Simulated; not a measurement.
Crystal: Cr.

```
Cr
1.0
     2.71400    0.00000    0.00000
    -1.35700    2.35039    0.00000
     0.00000    0.00000    4.41000
Cr
2
Cartesian
  1.3570 0.7835 3.3075
  0.0000 1.5669 1.1025
```

This isn't the form of Cr at room conditions, which is bcc.

Base run:

```yaml
Program: an electronic-structure code
Functional: PBEsol
Potentials_or_basis: all-electron LAPW, non-relativistic
Cutoff: 255 eV (chosen from the basis error)
Basis_error_allowed: 0.001 eV/atom
k_mesh: 11 × 11 × 6
Occupations: fermi-dirac, width 0.05 eV
Spin: collinear spin, ferromagnetic start
Starting_moments: "[3.0, 3.0] μB"
```

Its results: pressure -30.3 GPa; net moment 1.71 μB per cell; site moments Cr +0.82 μB.

Question: The run is repeated on the same cell with these changes: potentials or basis from all-electron LAPW, non-relativistic to all-electron LAPW, scalar-relativistic. What comes out?

Answer: Pressure -32.1 GPa; net moment 1.65 μB per cell; site moments Cr +0.79 μB.

Caveats: the pressure on the cell as given is tens of GPa.

Of two timed runs behind this (PBEsol band structure; inputs of 2 atoms), the shorter needed 30 s of wall time and the longer 41 s, on 2 threads of Arm Neoverse V2. The hosts were shared with other jobs. The program was a development build.
